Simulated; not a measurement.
**A point defect in ZnS**

The calculation used DFT PBE, scalar-relativistic, plane waves, PAW. Run with 420 eV cutoff, 2×2×2 k-mesh, shifted by half a step, Gaussian smearing of 0.01 eV, collinear spin in charge 0 alone.

Host crystal, relaxed:

```yaml
crystal:
  lattice:
    - [3.84407, 0.00000, 0.00000]
    - [-1.92203, 3.32906, 0.00000]
    - [0.00000, 0.00000, 6.30464]
  atoms:
    - { symbol: Zn, position: [0.33333, 0.66667, 0.00027] }
    - { symbol: Zn, position: [0.66667, 0.33333, 0.50027] }
    - { symbol: S, position: [0.33333, 0.66667, 0.37473] }
    - { symbol: S, position: [0.66667, 0.33333, 0.87473] }
```

Supercell of 48 atoms, rows in host cell vectors: 0 -2 -1; -2 0 -1; 2 2 -1. Atoms relax at the host's cell, keeping the symmetry that the supercell leaves at the site. The cell is small, so energies carry finite-size errors of tenths of an eV. The host's Kohn–Sham gap is 2.08 eV. Atoms are taken from and returned to the elements' standard states. Charged cells are corrected for image charges with the computed static dielectric tensor (mean 9.2) and aligned with the host's potential at far atoms (alignment terms reach 0.06 eV). No band-filling term is added, and the Fermi level counts from the host's valence band top.

The defect is an interstitial at (0.000, 0.000, 0.429) of the host cell.

```json
{"charge": "+1", "E_f at the valence band top (eV)": "1.49", "over the neutral state (eV)": "-0.81", "moment (μB)": "0.00", "largest move (Å)": "0.37", "atoms near the site": "3 S at 2.05 Å, 3 Zn at 2.52 Å"}
{"charge": "0", "E_f at the valence band top (eV)": "2.30", "over the neutral state (eV)": "0.00", "moment (μB)": "1.00", "largest move (Å)": "1.13", "atoms near the site": "3 Zn at 2.25 Å, 3 S at 2.71 Å, 3 S at 2.80 Å"}
{"charge": "-1", "E_f at the valence band top (eV)": "3.29", "over the neutral state (eV)": "0.99", "moment (μB)": "0.00", "largest move (Å)": "1.12", "atoms near the site": "3 Zn at 1.92 Å"}
```

Among the charges computed the stable one is +1 at the valence band top, changing to 0 at 0.81 eV, changing to -1 at 0.99 eV. Other sites of the defect weren't tried.

**Question.** Which element is it? Judge by the nearest distance in charge 0 and covalent radii.
A. Y
B. Cs
C. Sr
D. K
E. H

**Answer.** E. The nearest neighbour is Zn at 2.25 Å, and the summed covalent radii with Zn are 3.66 Å for Cs, 1.53 Å for H, 3.25 Å for K, 3.17 Å for Sr, 3.12 Å for Y, so H fits best. Bonds can miss such sums by a tenth of an ångström or more.

Cost: 6 of the runs behind this (inputs of 2 to 49 atoms) needed 4.1 s to 2.3 min of wall time each (median 33 s), on 1 to 10 threads of various Arm Neoverse and Intel Xeon processors (where recorded). For example: PBE single point (48 atoms), 40 s on 4 threads; PBE relaxation (2 runs, 49 atoms), 69 s to 2.3 min each on 4 threads. Launch command of the longest: `dft run input.yaml --threads 4 --pin off --max-ram 10240MiB --backend cpu --events-out ev --progress --plain --runs-dir out`. This isn't a like-for-like benchmark. Some machines were shared, so the times are rough. The program was a development build.
